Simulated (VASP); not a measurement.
AlH3, 24 atoms in the cell. It takes space group Pnnm (No. 58, orthorhombic). The conventional cell has a = 5.381 Å, b = 7.356 Å, c = 5.775 Å, α = 90.00°, β = 90.00°, γ = 90.00°. Al (site symmetry 2/m) has 6 H at 1.72 to 1.74 Å as nearest neighbours. Al (site symmetry m) is surrounded by 6 H at 1.68 to 1.76 Å. Around H (site symmetry 2/m) lie 2 Al at 1.68 Å. H (site symmetry 1) is surrounded by 2 Al at 1.72 to 1.73 Å. H (site symmetry m) is surrounded by 2 Al at 1.72 to 1.76 Å. H (site symmetry m) is surrounded by 2 Al at 1.70 to 1.74 Å.  The cell isn't the ideal one: ions relaxed at fixed cell.

| Property | Result |
| --- | --- |
| Program | VASP 6.6.1 |
| Task | single point |
| Functional | PBE |
| Potentials or basis | VASP PAW PBE potentials, release 64 (Al, H) |
| Cutoff | 520 eV |
| k mesh | 5 × 4 × 4 |
| Occupations | fermi-dirac, width 0.02 eV |
| Spin | no spin polarisation |
| Dipole correction | no |
| Further INCAR settings | LREAL = Auto; ALGO = Fast; EDIFF = 1e-06; NBANDS = 36 |

Potentials or basis: VASP PAW PBE potentials, release 64 (Al, H).

The run is started by

```bash
$ cat potpaw_PBE.64/Al/POTCAR potpaw_PBE.64/H/POTCAR > POTCAR
$ mpirun -np 1 vasp_std > vasp.out
```

Hardware: 1 thread of AMD EPYC 7R43 64-Core Processor (Zen 3), with other jobs on the host.

How long does it take, and how much memory?

Wall time 11 min on 1 thread of AMD EPYC 7R43 64-Core Processor (Zen 3) (shared host), peak memory 0.35 GiB. Counts: scf iterations 16, k points 27.
